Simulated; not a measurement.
Runs of the program on LuSb. Symmetry: Fm-3m, No. 225, cubic system. The conventional cell has a = 6.079 Å, b = 6.079 Å, c = 6.079 Å, α = 90.00°, β = 90.00°, γ = 90.00°. Around Lu (site symmetry m-3m) lie 6 Sb at 3.04 Å. Sb (site symmetry m-3m) has 6 Lu at 3.04 Å as nearest neighbours. The cell is a database's computed one.

```tsv
task	level	potentials or basis	spin	cell	k mesh	cutoff (eV)	smearing	pressure (GPa)	relaxed volume (Å³/atom)
band structure	RPBE	all-electron LAPW, scalar-relativistic	off	as given	8 × 8 × 8	220	fermi-dirac 0.05 eV	2.5	-
relaxation of cell and atoms	revPBE+D3(BJ)	all-electron LAPW, scalar-relativistic	off	relaxed	8 × 8 × 8	-	fermi-dirac 0.05 eV	0.0	(a)
single point	PBEsol	all-electron LAPW, scalar-relativistic	off	as given	8 × 8 × 8	221	gaussian 0.1 eV	-2.5	-
band structure	r2SCAN	all-electron LAPW, scalar-relativistic	off	as given	8 × 8 × 8	221	fermi-dirac 0.05 eV	-0.1	-
relaxation of cell and atoms	revPBE	all-electron LAPW, scalar-relativistic	off	relaxed	8 × 8 × 8	-	fermi-dirac 0.05 eV	0.0	(b)
band structure	PBEsol	all-electron LAPW, relativistic spinors	SOC, no magnetisation	as given	6 × 6 × 6	221	fermi-dirac 0.05 eV	-2.8	-
```

Alike in all rows: basis error allowed 0.001 eV/atom.

Question: Fill in the values left out.

Answer: (a) 26.87; (b) 28.95.

Caveats: the k mesh is thin for a metal, which can move the energy by tens of meV per atom (some runs).

Runs at the PBE level aren't shown here.

Timing: 6 timed runs behind this (inputs of 2 atoms) needed 8.7 s to 1.9 min of wall time each (median 23 s), on one thread of Arm Neoverse V2 or Intel Xeon Platinum 8488C (Sapphire Rapids). For example: PBEsol single point, 8.7 s; r2SCAN band structure, 17 s; revPBE cell relaxation, 29 s; PBEsol band structure with spin-orbit coupling, 1.9 min. This isn't a like-for-like benchmark. The hosts were shared, and the program was a development build.
